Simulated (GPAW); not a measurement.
Crystal: CdTe.

```
Te Cd
1.0
     0.00000    3.20500    3.20500
     3.20500    0.00000    3.20500
     3.20500    3.20500    0.00000
Te Cd
1 1
Direct
  0.75000 0.75000 0.75000
  0.00000 0.00000 0.00000
```

* Program: GPAW 26.7.0
* Task: relaxation of cell and atoms
* Functional: PBEsol
* Potentials or basis: PAW data sets generated in the run's folder for this functional
* Cutoff: 600 eV
* Basis: pw
* k mesh: 7 × 7 × 7
* Occupations: fermi-dirac, width 0.05 eV
* Spin: no spin polarisation

At the start: pressure 1.3 GPa; volume 32.92 Å³/atom.

Question: How do energy, volume and symmetry change on relaxing?

Answer: Over 3 steps the energy falls by 3.6 meV/atom and the volume is 33.83 Å³/atom (+2.8 %); space group F-43m (No. 216, to 0.05 Å).

Step by step:
```tsv
step	energy change (eV)	largest force (eV/Å)	pressure (GPa)	volume (Å³)
1	0.0000	0.0000	1.26	65.84
2	-0.0026	0.0000	1.00	66.21
3	-0.0073	0.0000	0.04	67.66
```

Final structure:
```yaml
crystal:
  lattice:
    - [0.00000, 3.23413, 3.23413]
    - [3.23413, 0.00000, 3.23413]
    - [3.23413, 3.23413, 0.00000]
  atoms:
    - { symbol: Te, position: [0.75000, 0.75000, 0.75000] }
    - { symbol: Cd, position: [0.00000, 0.00000, 0.00000] }
```

Caveat: the real-space grid changes only in steps as the cell moves.

The PBEsol cell relaxation behind this (2 atoms in its input) took 54 s on one thread of Arm Neoverse V1. The host was shared with other jobs, which can slow a run.
